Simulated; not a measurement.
Crystal: ThTi2O6.

```
Th Ti O
1.0
     4.91100   -1.91200    0.00000
     4.91100    1.91200    0.00000
    -3.39392    0.00000    6.16333
Th Ti O
1 2 6
Cartesian
  0.0000 0.0000 0.0000
  -0.3067 0.0000 3.7319
  6.7348 0.0000 2.4314
  0.3426 0.0000 5.4422
  6.0854 0.0000 0.7211
  -2.0729 0.0000 4.2280
  8.5009 0.0000 1.9353
  4.8960 0.0000 3.6302
  1.5321 0.0000 2.5331
```

Program: an electronic-structure code. Alike in all runs: task band structure; potentials or basis all-electron LAPW, scalar-relativistic; no spin polarisation; cell as given; k mesh 8 × 8 × 5; cutoff (eV) 428; smearing fermi-dirac 0.05 eV; basis error allowed 0.002 eV/atom.

Task: Order these runs on this cell by their pressure, lowest first.
A. level LDA
B. level PBEsol
C. level r2SCAN

Result: A (-5.9 GPa), B (-1.3 GPa), C (1.1 GPa).

Runs at the PBE level aren't shown here.

Time and hardware: 3 timed runs behind this (inputs of 9 atoms) took 53 to 54 s of wall time each, on 8 threads of Intel Xeon Platinum 8488C (Sapphire Rapids). The hosts were shared with other jobs. The program was a development build.
